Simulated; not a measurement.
# NbH2: strain energy, fitted

NbH2, Fm-3m, a = 4.547 Å. The structure is a COD entry; whether it is the stable form wasn't checked. The program: r2SCAN, PAW, 500 eV, Γ-centred 12×12×8 mesh on 6 atoms, Gaussian smearing 0.10 eV; no spin polarisation. Series: equal strain along all axes, cell held, atoms fixed by symmetry; x is the strain in per cent. y is the free energy over the unstrained cell, V0 = 7.833 Å³/atom.

```tsv
x (%)	y (meV/atom)
-4.5	?
-3.0	40.67
-1.5	9.72
0.0	0.00
1.5	8.79
3.0	33.66
4.5	72.48
```

Fit y = c2 x² + c3 x³ to the other rows, turn c2 into a modulus, and predict the missing energy.

Least squares on the rows shown. y = 4.1379 x² − 0.12502 x³. In eV per unit strain² c2 is 41.38; the stiffness is B for this strain (E = 9/2 B V0 ε², shape held): 2 × 41.38 × 160.2 / (9 × 7.833) = 188 GPa. At x = -4.5 the fit asked for gives 95.18 meV/atom. The run gave 95.89 meV/atom, so the fit is 0.71 meV/atom too low, 0.74 % of the span of the series, against an rms of 0.11 meV/atom on the fitted rows. The row lies outside the fitted range. With a term in x⁴ added, a fit to the same known rows predicts 96.15 meV/atom, so most of the miss is curvature that the known rows already hold.

Time and hardware: 7 of the runs behind this (r2SCAN single point; inputs of 6 atoms) took 17 to 24 s of wall time each (median 19 s), on one thread of Arm Neoverse V1. Launch command: `dft run input.yaml --threads 1 --pin off --max-ram 2560MiB --backend cpu --events-out ev --progress --plain --runs-dir out`. The hosts were shared, so the times are rough. The program was a development build.
